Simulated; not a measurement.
# EuCd₂P₂

**What was measured.** “Manipulating magnetism and transport properties of EuCd2P2 with a low carrier concentration”, 2024, arxiv:2406.05823 quotes, for a bulk crystal of EuCd2P2 at 298 K: lattice constant a 4.3248 ± 0.0002 Å; lattice constant c 7.1771 ± 0.0007 Å.

Method: r²SCAN, scalar-relativistic; collinear spin; PAW, 500 eV, 8×8×4 k-mesh, Gaussian smearing of 0.05 eV; PAW files: the program's generated set soft_2.

```cif
data_structure
_symmetry_space_group_name_H-M 'P 1'
_symmetry_Int_Tables_number 1
_cell_length_a 4.3350
_cell_length_b 4.3350
_cell_length_c 7.1151
_cell_angle_alpha 90.000
_cell_angle_beta 90.000
_cell_angle_gamma 120.000
_cell_volume 115.80
loop_
_atom_site_label
_atom_site_type_symbol
_atom_site_fract_x
_atom_site_fract_y
_atom_site_fract_z
_atom_site_occupancy
Cd1 Cd 0.66667 0.33333 0.36182 1
Cd2 Cd 0.33333 0.66667 0.63818 1
Eu1 Eu 0.00000 0.00000 0.00000 1
P1 P 0.66667 0.33333 0.75296 1
P2 P 0.33333 0.66667 0.24704 1
```

The chain of runs began from a structure of the Materials Project database, expanded in volume; all values here are this work's own. Such entries can be computed or ordered models and not known phases.

Magnetic state: ferromagnetic, site spin moments Eu 6.84 μB.

The cell above was scaled in volume, and shape and atoms were relaxed at each volume within its symmetry. Energies are counted from the cell above.

Cell and atoms are those of this level's equilibrium.

| V (Å³/atom) | ΔE (meV/atom) | P (GPa) | gap on the mesh (eV) | largest moment (μB) |
| --- | --- | --- | --- | --- |
| 22.23 | 7.4 | 2.7 | 0.01 | 6.81 |
| 22.70 | 1.8 | 1.3 | 0.04 | 6.82 |
| 23.16 | 0.0 | 0.0 | 0.04 | 6.84 |
| 23.62 | 1.7 | -1.1 | metal | 6.85 |
| 24.09 | 6.5 | -2.2 | metal | 6.86 |
| 24.78 | ? | ? | ? | ? |

(1) Fill in the withheld row.

(2) What do the points give for the equilibrium volume, the bulk modulus and its pressure derivative (third-order Birch–Murnaghan)?

Answers:

(1) ΔE (meV/atom): 18.9, P (GPa): -3.5, gap on the mesh (eV): metal, largest moment (μB): 6.87.

(2) V0 = 23.16 Å³/atom, B0 = 60 GPa, B0′ = 4.2.

B0·V0 = 60.0 GPa × 23.16 Å³ = 8.67 eV/atom sets the scale: near the minimum ΔE ≈ ½ B0 V0 x², with x = V/V0 − 1, and a pressure of 0.6 GPa squeezes the volume by about 1 %. At the ends of the curve: x = −4.0 % predicts 6.9 meV/atom and the run gives 7.4; x = +7.0 % predicts 21.3 meV/atom and the run gives 18.9. The lopsidedness is anharmonic: atoms resist being pushed together more than being pulled apart.

**Against experiment.** A measured lattice constant a of EuCd2P2 is 4.3248 Å (298 K; quoted in “Manipulating magnetism and transport properties of EuCd2P2 with a low carrier concentration”, 2024, arxiv:2406.05823); the calculated 4.335 Å misses it by +0.2 %. Against the measured lattice constant c of EuCd2P2, 7.1771 Å (298 K; quoted in “Manipulating magnetism and transport properties of EuCd2P2 with a low carrier concentration”, 2024, arxiv:2406.05823), the calculated 7.115 Å is off by -0.9 %. The calculation is for a static lattice, without zero-point motion or thermal expansion.

Semilocal functionals without a U place occupied f levels too high and empty ones too low, so gaps that touch them come out too small. No spin–orbit coupling, a notable omission for heavy elements. The run wasn't fully tested for a lower electronic state. Site moments are of spin, integrated over atomic spheres. No antiparallel order was tried.

Cost: 6 of the runs behind this (inputs of 5 atoms) took 79 to 87 s of wall time each (median 83 s), on 4 threads of Arm Neoverse V1. Launch command: `dft run input.yaml --threads 4 --pin off --max-ram 7168MiB --backend cpu --events-out ev --progress --plain --runs-dir out`. The hosts were shared, so the times are rough. The program was a development build.
